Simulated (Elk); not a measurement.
Input of an Elk 11.2.3 (patched build) run:

elk.in

```
tasks
  0
  21

xctype
  22

rgkmax
  8.0

gmaxvr
  14.0

lmaxapw
  10

lmaxo
  10

nrmtscf
  1.5

nempty
  8

epspot
  1e-06

epsengy
  1e-05

maxscl
  120

stype
  3

swidth
  0.001837466

tforce
  .true.

plot1d
  12 80
  0.0 0.0 0.0
  0.3639472297 0.3639472297 0.0
  0.0 0.5 0.0
  0.0 0.5 0.5
  0.3639472297 0.3639472297 0.5
  0.0 0.0 0.5
  0.0 0.0 0.0
  -0.5 0.5 0.0
  -0.3639472297 0.6360527703 0.0
  -0.3639472297 0.6360527703 0.5
  -0.5 0.5 0.5
  -0.5 0.5 0.0

sppath
  './'

avec
  3.01141463987 -4.46055271498 0.00000000000
  3.01141463987 4.46055271498 0.00000000000
  0.00000000000 0.00000000000 8.03269947348

atoms
  2
  'Mo.in'
  1
  0.0000000000 0.0000000000 0.0000000000   0.000 0.000 0.000
  'Ti.in'
  1
  0.5000000000 0.5000000000 0.5000000000   0.000 0.000 0.000

ngridk
  10 10 6
```

File Mo.in:

```
 'Mo'                                       : spsymb
 'molybdenum'                               : spname
  -42.0000                                  : spzn
   174887.9214                              : spmass
  0.308607E-06    2.4400    48.6428    600    : rminsp, rmt, rmaxsp, nrmt
  15                                        : nstsp
   1   0   1   2.00000  T                   : nsp, lsp, ksp, occsp, spcore
   2   0   1   2.00000  T
   2   1   1   2.00000  T
   2   1   2   4.00000  T
   3   0   1   2.00000  T
   3   1   1   2.00000  T
   3   1   2   4.00000  T
   3   2   2   4.00000  T
   3   2   3   6.00000  T
   4   0   1   2.00000  F
   4   1   1   2.00000  F
   4   1   2   4.00000  F
   4   2   2   3.00000  F
   4   2   3   2.00000  F
   5   0   1   1.00000  F
   1                                        : apword
    0.1500   0  F                           : apwe0, apwdm, apwve
   0                                        : nlx
   6                                        : nlorb
   0   2                                    : lorbl, lorbord
    0.1500   0  F                           : lorbe0, lorbdm, lorbve
    0.1500   1  F
   1   2                                    : lorbl, lorbord
    0.1500   0  F                           : lorbe0, lorbdm, lorbve
    0.1500   1  F
   2   2                                    : lorbl, lorbord
    0.1500   0  F                           : lorbe0, lorbdm, lorbve
    0.1500   1  F
   0   2                                    : lorbl, lorbord
    0.1500   0  F                           : lorbe0, lorbdm, lorbve
   -2.3643   0  T
   1   2                                    : lorbl, lorbord
    0.1500   0  F                           : lorbe0, lorbdm, lorbve
   -1.3863   0  T
   2   2                                    : lorbl, lorbord
    0.1500   0  F                           : lorbe0, lorbdm, lorbve
   -0.1404   0  T
```

File Ti.in:

```
 'Ti'                                       : spsymb
 'titanium'                                 : spname
  -22.0000                                  : spzn
   87256.20317                              : spmass
  0.426401E-06    2.2600    49.1981    500    : rminsp, rmt, rmaxsp, nrmt
   9                                        : nstsp
   1   0   1   2.00000  T                   : nsp, lsp, ksp, occsp, spcore
   2   0   1   2.00000  T
   2   1   1   2.00000  T
   2   1   2   4.00000  T
   3   0   1   2.00000  F
   3   1   1   2.00000  F
   3   1   2   4.00000  F
   3   2   2   2.00000  F
   4   0   1   2.00000  F
   1                                        : apword
    0.1500   0  F                           : apwe0, apwdm, apwve
   0                                        : nlx
   5                                        : nlorb
   0   2                                    : lorbl, lorbord
    0.1500   0  F                           : lorbe0, lorbdm, lorbve
    0.1500   1  F
   1   2                                    : lorbl, lorbord
    0.1500   0  F                           : lorbe0, lorbdm, lorbve
    0.1500   1  F
   2   2                                    : lorbl, lorbord
    0.1500   0  F                           : lorbe0, lorbdm, lorbve
    0.1500   1  F
   0   2                                    : lorbl, lorbord
    0.1500   0  F                           : lorbe0, lorbdm, lorbve
   -2.2872   0  T
   1   2                                    : lorbl, lorbord
    0.1500   0  F                           : lorbe0, lorbdm, lorbve
   -1.4164   0  T
```

Potentials or basis: APW+lo.

Launch:

```sh
$ OMP_NUM_THREADS=2 elk
```

(1) Estimate the band gap along the path.

(2) Predict the density of states at the Fermi level.

Answers

(1) none (metal or under the smearing width).

(2) 2.17 states/eV per cell.

Run time: the PBEsol band structure behind this (2 atoms in its input) took 73 s of wall time on 2 threads of Arm Neoverse V1. The host was shared with other jobs, which can slow a run.
